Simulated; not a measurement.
**Cs3As with a Cs vacancy: a ladder of calculations**

Cell of run 1: a cell of Cs3As (space group P6_3cm) built from a COD entry, with all atoms left at the host's positions.

```cif
data_Cs17As6
_symmetry_space_group_name_H-M 'P31m'
_symmetry_Int_Tables_number 157
_cell_length_a 10.7830
_cell_length_b 10.7830
_cell_length_c 11.1470
_cell_angle_alpha 90.000
_cell_angle_beta 90.000
_cell_angle_gamma 120.000
loop_
_atom_site_label
_atom_site_type_symbol
_atom_site_symmetry_multiplicity
_atom_site_Wyckoff_symbol
_atom_site_fract_x
_atom_site_fract_y
_atom_site_fract_z
Cs1 Cs 3 c 0.6331 0.0000 0.5104
Cs2 Cs 3 c 0.6331 0.6331 0.0104
Cs7 Cs 3 c 0.7043 0.0000 0.1789
Cs8 Cs 3 c 0.7043 0.7043 0.6789
Cs13 Cs 1 a 0.0000 0.0000 0.9216
Cs14 Cs 2 b 0.6667 0.3333 0.2958
Cs15 Cs 2 b 0.3333 0.6667 0.7958
As18 As 3 c 0.0000 0.3284 0.3443
As19 As 3 c 0.6716 0.0000 0.8443
```

One atom of each set is listed.

Relaxed positions (PBE, cell held):

Cs1 (0.6336, 0.0000, 0.5118)
Cs2 (0.6203, 0.6203, 0.0102)
Cs7 (0.7446, 0.0000, 0.1970)
Cs8 (0.7333, 0.7333, 0.6676)
Cs13 (0.0000, 0.0000, 0.9237)
Cs14 (0.6667, 0.3333, 0.2781)
Cs15 (0.3333, 0.6667, 0.7821)
As18 (0.0000, 0.3398, 0.3511)
As19 (0.6747, 0.0000, 0.8498)

All runs are DFT with the program (plane waves and PAW, scalar-relativistic unless spin–orbit coupling is named, Γ-centred meshes, Fermi–Dirac smearing where given) in this cell, at cell charge -1.

Run 1: PBE, atoms at the host's positions; 420 eV, 2×2×2 k-points, smearing 0.01 eV.
Run 2: PBE, atoms relaxed; 420 eV, 2×2×2 k-points, smearing 0.01 eV.
Run 3: r2SCAN, at the relaxed atoms; 500 eV, 2×2×2 k-points, smearing 0.01 eV.

```csv
run,Cs7 V_zz (η),Cs8 V_zz (η),Cs13 V_zz (η),Cs14 V_zz (η),As18 V_zz (η)
1,-8.77 (0.81),-6.79 (0.95),12.70 (0.00),14.69 (0.00),-0.55 (0.09)
```

The results of the other runs, out of order. V_zz in 10²¹ V/m²; 5 of the 9 sets of like atoms are followed.

```csv
result,Cs7 V_zz (η),Cs8 V_zz (η),Cs13 V_zz (η),Cs14 V_zz (η),As18 V_zz (η)
A,14.13 (0.18),12.42 (0.88),17.77 (0.00),13.61 (0.00),1.99 (0.46)
B,13.23 (0.14),11.56 (0.86),16.83 (0.00),12.72 (0.00),1.58 (0.27)
```

Problem. Which result belongs to which run?

Solution. A is run 3, B is run 2. Taken one at a time, the positions of the atoms (as given or relaxed) move the tensors on these sites by up to 6.53 (largest principal value of the change, on Cs7), the functional (r2SCAN with its higher cutoff) by 0.94 (Cs13). On some sites the largest principal value moves to another axis from run to run, and the sign of V_zz can flip with it.

The defect repeats with the cell of 23 atoms, so it feels its images: sites between two images don't show the values beside a lone defect, and zeros or small values of η there can come from the images' arrangement. As and Cs carry a gradient in the pure host already, so the values there aren't the defect's effect alone. A uniform background compensates the cell's charge. Without spin–orbit coupling (the program notes it for Cs) the gradients can shift by some per cent, and by up to a factor of two, as the program warns. In run 1 the atoms aren't at the calculated equilibrium (largest force 0.31 eV/Å). In run 1 the defect cell has no gap above 0.1 eV, so the values hang on the smearing and the k-mesh. Run 1: The run isn't spin-polarised, and a state with spin may lie lower.

Cost: 3 timed runs behind this (inputs of 23 atoms) took 79 s to 3.5 min of wall time each, on one thread of AMD EPYC 7R43 (Zen 3). Launch command: `dft run input.yaml --threads 1 --pin off --max-ram 3072MiB --backend cpu --events-out ev --progress --plain --runs-dir out`. The machines were shared with other jobs. The program was a development build.
